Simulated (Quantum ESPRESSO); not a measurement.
LiTaO3:

```
CELL_PARAMETERS angstrom
2.57700 1.48783 4.59433
-2.57700 1.48783 4.59433
0.00000 -2.97566 4.59433
ATOMIC_POSITIONS crystal
Ta 0.49910 0.49910 0.49910
Ta 0.99910 0.99910 0.99910
O 0.13630 0.77357 0.38073
O 0.77357 0.38073 0.13630
O 0.38073 0.13630 0.77357
O 0.88073 0.27357 0.63630
O 0.63630 0.88073 0.27357
O 0.27357 0.63630 0.88073
Li 0.21920 0.21920 0.21920
Li 0.71920 0.71920 0.71920
```

Base run:

| Item | Value |
| --- | --- |
| Program | Quantum ESPRESSO 7.5 |
| Functional | PBEsol |
| Potentials or basis | GBRV 1.5 PBEsol |
| Cutoff | 762 eV |
| Density cutoff | 6095 eV |
| k mesh | 6 × 6 × 6 |
| Occupations | fermi-dirac, width 0.05 eV |
| Spin | no spin polarisation |

Its results: band gap on the k mesh 3.84 eV, indirect (least direct gap 3.86 eV); pressure 0.1 GPa; largest force 0.274 eV/Å.

Q: The run is repeated on the same cell with these changes: functional from PBEsol to LDA; potentials or basis from GBRV 1.5 PBEsol to GBRV 1.5 LDA. What comes out?

A: Band gap on the k mesh 3.78 eV, indirect (least direct gap 3.80 eV); pressure -5.1 GPa; largest force 0.283 eV/Å.

Caveats: spin-orbit coupling is left out, which moves the levels of the heavy elements.

Wall times with 10 atoms in the input: PBEsol band structure, 2.8 min; LDA band structure, 3 min. They ran on 2 MPI ranks of Intel Xeon 6975P-C (Granite Rapids). This isn't a like-for-like benchmark. The hosts were shared, so the times are rough.
